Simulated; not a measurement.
MgSb₂O₆ (P4_2/mnm) from a database structure, relaxed with r2SCAN. It is tetragonal, P4_2/mnm (No. 136); a = 4.667 Å, c = 9.263 Å in the conventional setting, 11.21 Å³ an atom. Mg is surrounded by 6 O at 2.05–2.06 Å; Sb is surrounded by 6 O at 1.98–2.00 Å; O is surrounded by 2 Sb at 1.98–1.99 Å and 1 Mg at 2.06 Å; O is surrounded by 2 Sb at 2.00 Å and 1 Mg at 2.05 Å.

```cif
data_structure
_symmetry_space_group_name_H-M 'P4_2/mnm'
_symmetry_Int_Tables_number 136
_cell_length_a 4.6674
_cell_length_b 4.6674
_cell_length_c 9.2634
_cell_angle_alpha 90.000
_cell_angle_beta 90.000
_cell_angle_gamma 90.000
_cell_volume 201.80
loop_
_atom_site_label
_atom_site_type_symbol
_atom_site_symmetry_multiplicity
_atom_site_Wyckoff_symbol
_atom_site_fract_x
_atom_site_fract_y
_atom_site_fract_z
_atom_site_occupancy
Mg1 Mg 2 a 0.00000 0.00000 0.00000 1
Sb1 Sb 4 e 0.50000 0.50000 0.83229 1
O1 O 8 j 0.69844 0.69844 0.67200 1
O2 O 4 f 0.31009 0.31009 0.00000 1
```

The questions ask for values computed with an electronic-structure code on this geometry. Calculated for a static, non-magnetic cell.

Given (6×6×4 mesh): PBE gives a direct gap of 1.49 eV at Γ.

Task: How does the gap change from PBE to r2SCAN (6×6×4)?

Result: The r2SCAN gap is direct at Γ: 2.12 eV. The gap differs by +0.63 eV from PBE's.

Task: How does the gap change from PBE to HSE06 (4×4×2)?

Result: With HSE06 the gap is 3.20 eV and direct, at Γ. The gap differs by +1.71 eV from PBE's.

Task: How does the gap change from PBE to PBE0 (4×4×2)?

Result: With PBE0 the gap is 3.94 eV and direct, at Γ. The gap differs by +2.45 eV from PBE's.

Task: What do these levels agree on?

Result: r2SCAN covers 37 % of the step from PBE to HSE06. All these functionals give a gap of the same kind, direct.

The meshes of the hybrids are coarse, so their gaps aren't converged to the digits shown.

Timing: 7 timed runs behind this (inputs of 18 atoms) needed 24 s to 1.9 min of wall time each (median 43 s), on one NVIDIA H100 GPU, with 4 threads of AMD EPYC 7R13 (Zen 3). For example: PBE band structure, 27 s; r2SCAN single point, 34 s; r2SCAN relaxation, 43 s; PBE relaxation, 50 s; PBE0 single point, 1.8 min; HSE06 single point, 1.9 min. This isn't a like-for-like benchmark. The hosts were shared, and the program was a development build.
